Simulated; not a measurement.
# AgBiSCl2 single point

Input file of the program:

```yaml
crystal:
  lattice:
    - [3.98186, 0.0, 0.0]
    - [1.99093, -6.87475, 0.0]
    - [0.0, 0.0, -8.848132]
  atoms:
    - { symbol: Cl, position: [0.34378, 0.31244, 0.43785] }
    - { symbol: Cl, position: [0.65622, 0.68756, 0.93785] }
    - { symbol: Cl, position: [0.65622, 0.68756, 0.56215] }
    - { symbol: Cl, position: [0.34378, 0.31244, 0.06215] }
    - { symbol: Bi, position: [0.29152, 0.41696, 0.75] }
    - { symbol: Bi, position: [0.70848, 0.58304, 0.25] }
    - { symbol: Ag, position: [0.0, 0.0, 0.5] }
    - { symbol: Ag, position: [0.0, 0.0, 0.0] }
    - { symbol: S, position: [0.91903, 0.16194, 0.75] }
    - { symbol: S, position: [0.08097, 0.83806, 0.25] }
  symmetry: { tolerance: 0.0003 }
kpoints:
  mp_grid: { grid: [7, 7, 3], shift: [0, 0, 0] }
  band_path:
    path:
      - [0.0, 0.0, 0.0]
      - [0.0, -0.5, 0.0]
      - [0.45806582, -0.27096709, 0.0]
      - [0.54193418, 0.27096709, 0.0]
      - [0.0, 0.0, 0.0]
      - [0.0, 0.0, -0.5]
      - [0.54193418, 0.27096709, -0.5]
      - [0.45806582, -0.27096709, -0.5]
      - [0.0, -0.5, -0.5]
      - [0.0, -0.5, 0.0]
      - [0.0, 0.0, 0.0]
    npoints: 6
magnetization:
  spin_polarized: false
scf:
  occupations: { method: gaussian, width: 0.0608 }
  lower_state_search: "off"
  max_iter: 200
hamiltonian:
  pseudopotentials: { kind: paw }
  xc: pbe
basis:
  ecutwfc: 420
  fft_grid_basis: typed
output:
  forces: true
  stress: true
  eigenvalues: true
  bader: true
  populations: true
  elf: true
  write_potential: true
  volumetric_format: npy
  dos:
    e_range: [-12, 8]
    de: 0.05
    projected: { site_lists: { Ag: [Ag], Bi: [Bi], Cl: [Cl], S: [S] } }
  write_density: true
checkpoint:
  read: saved_state
```

Command:

```sh
dft run input.yaml --threads 1 --pin off --max-ram 2560MiB --backend cpu --events-out ev --progress --plain --runs-dir out
```

The run starts from an earlier solution of this cell. 

Excerpt of what it printed:

```
Pseudopotentials: kind: paw
Pseudopotential: Cl, paw, valence charge 7, recommended cutoff 420 eV (normal), Cl.paw
Pseudopotential: Bi, paw, valence charge 15, recommended cutoff 420 eV (normal), Bi.paw
Pseudopotential: Ag, paw, valence charge 19, recommended cutoff 420 eV (normal), Ag.paw
Pseudopotential: S, paw, valence charge 6, recommended cutoff 420 eV (normal), S.paw
Functional definition: PBE
  exchange = pbe_x(kappa = kappa, mu = beta*pi^2/3)
  correlation = pbe_c(beta = beta)
Crystal: 10 atoms, lattice volume = 242.211 Å³
Basis set: ecut = 420 eV, 4705 PW (Γ), exchange–correlation on 54×96×120 points (8 copies of the dense FFT grid, shifted against one another)
Bands: 65, of which v1, the nominal top of the filled ones, is band 54 counted from 1 (53 counted from 0)
Symmetry: 8 space group operations
Space group: Cmcm (ITA 63), of the structure as read, at distance tolerance 1.9e-3 Å
k-points: 32 of 147
Initial density: read from a saved state, or passed on in memory by an earlier SCF of this step, an earlier step, the calling program or the single point that the run made first
Functional: x = pbe(κ = 0.804, μ = 0.2195), c = pbe(β = 0.0667)
Free energy (F): -46102.3918 eV
Harris-Foulkes:  -46102.3918 eV  (|F-HF|=3.12e-8)
Internal energy: -46102.3918 eV  (E = F + TS)
E sigma→0 (E₀):  -46102.3918 eV
Fermi energy:    7.8272 eV
--- Per-component energies (eV) ---
  E_band       = -1056.4853
  E_kinetic    = 2513.9911
  E_local      = -11147.0487  (includes V_loc(G=0)·N_el)
  E_nonlocal   = 1461.7636
  E_hartree    = 4466.1221
  E_xc         = -1293.4426
  E_vxc        = -1418.3907  (∫ρ·V_xc dr)
  E_paw        = -32971.5074  (= ΣΔE_a)
  E_vpaw       = -1399.0340  (= ΣTr[D̂ρ^β])
  E_aug_tail   = 0.0001  (compensation charges beyond the density's cutoff)
  E_ewald      = -9132.2700
  E_smearing   =  0.0000  (= −TS)
--- Forces (eV/Å), atoms counted from 1 ---
  atom   1  Cl     0.0000    -0.0386    -0.0127
  atom   2  Cl     0.0000     0.0386    -0.0127
  atom   3  Cl     0.0000     0.0386     0.0127
  atom   4  Cl     0.0000    -0.0386     0.0127
  atom   5  Bi     0.0000    -0.3295     0.0000
  atom   6  Bi     0.0000     0.3295     0.0000
  atom   7  Ag     0.0000     0.0000     0.0000
  atom   8  Ag     0.0000     0.0000     0.0000
  atom   9  S      0.0000     0.3145     0.0000
  atom  10  S      0.0000    -0.3145     0.0000
--- Stress (GPa, compression-positive) ---
        2.1482       0.0000       0.0000
        0.0000       1.8758       0.0000
        0.0000       0.0000       0.0869
  P = ⅓ Tr σ = 1.3703 GPa (13.703 kbar)
--- Löwdin populations: 10 sites ---
  site symbol       q [e]
     0     Cl      7.4372
     1     Cl      7.4372
     2     Cl      7.4372
     3     Cl      7.4372
     4     Bi     14.0078
     5     Bi     14.0078
     6     Ag     18.4635
     7     Ag     18.4635
     8      S      6.4528
     9      S      6.4528
  spilling = 0.0037 (of n_electrons = 108.0000)
--- Bader charges: 10 sites ---
  site symbol  charge [e]  shift [e]
     0     Cl     -0.6218     0.0000
     1     Cl     -0.6218     0.0000
     2     Cl     -0.6218     0.0000
     3     Cl     -0.6218     0.0000
     4     Bi      1.4684     0.0007
     5     Bi      1.4684     0.0007
     6     Ag      0.4918     0.0022
     7     Ag      0.4918     0.0022
     8      S     -0.7166     0.0030
     9      S     -0.7166     0.0030
```

Origin: a database entry at a rescaled volume.

The run behind this (10 atoms in its input) took 80 s of wall time on one thread (processor not recorded). The program was a development build.
